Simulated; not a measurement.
Runs of the program on TiS2. Symmetry: P-3m1, No. 164, trigonal system. The conventional cell has a = 3.412 Å, b = 3.412 Å, c = 5.695 Å, α = 90.00°, β = 90.00°, γ = 120.00°. Ti (site symmetry -3m) has 6 S at 2.43 Å as nearest neighbours. S (site symmetry 3m) has 3 Ti at 2.43 Å as nearest neighbours.

| task | level | cell | k mesh | smearing | gap on the mesh (eV) | pressure (GPa) | relaxed volume (Å³/atom) |
| --- | --- | --- | --- | --- | --- | --- | --- |
| relaxation of cell and atoms | BLYP+D4 | relaxed | 9 × 9 × 5 | fermi-dirac 0.05 eV | none | 0.0 | 18.93 |
| single point | PBE | as given | 9 × 9 × 5 | gaussian 0.03 eV | none | 0.4 | - |
| phonons | LDA | as given | 7 × 7 × 4 | fermi-dirac 0.05 eV | none | - | - |
| relaxation of cell and atoms | revPBE+D3(BJ) | relaxed | 9 × 9 × 5 | fermi-dirac 0.05 eV | - | 0.0 | 17.15 |
| relaxation of cell and atoms | BLYP+D3(BJ) | relaxed | 9 × 9 × 5 | fermi-dirac 0.05 eV | - | 0.0 | (a) |

Alike in all rows: potentials or basis built-in PAW; no spin polarisation; cutoff (eV) 420.

Question: Fill in the values left out.

Answer: (a) 17.84.

Caveats: the PAW data sets come from PBE, with cores solved anew for the run's functional, which leaves a small shift of forces and pressure (some runs); the plane-wave basis is chosen anew once the cell has moved, so the energies of steps on either side of that aren't comparable (some runs); pairwise dispersion overbinds metals, which lowers pressure and volume (some runs); the volume moved by -10 % from the deposited cell, more than functionals usually miss (some runs).

A gap of «none» marks a metal or a gap under the smearing width.

Wall times: PBE single point (3 atoms), 1.2 s; BLYP+D4 cell relaxation (3 atoms), 4.4 s; BLYP+D3(BJ) cell relaxation (3 atoms), 5 s; revPBE+D3(BJ) cell relaxation (3 atoms), 7.2 s; LDA phonon run, 10 s. They ran on 2 threads of Intel Xeon Platinum 8488C (Sapphire Rapids). Launch command: `dft run input.yaml --threads 2 --pin off --max-ram 5632MiB --backend cpu --events-out ev --progress --plain --runs-dir out`. The times give a sense of scale, and aren't a controlled comparison. The hosts were shared, and the program was a development build.
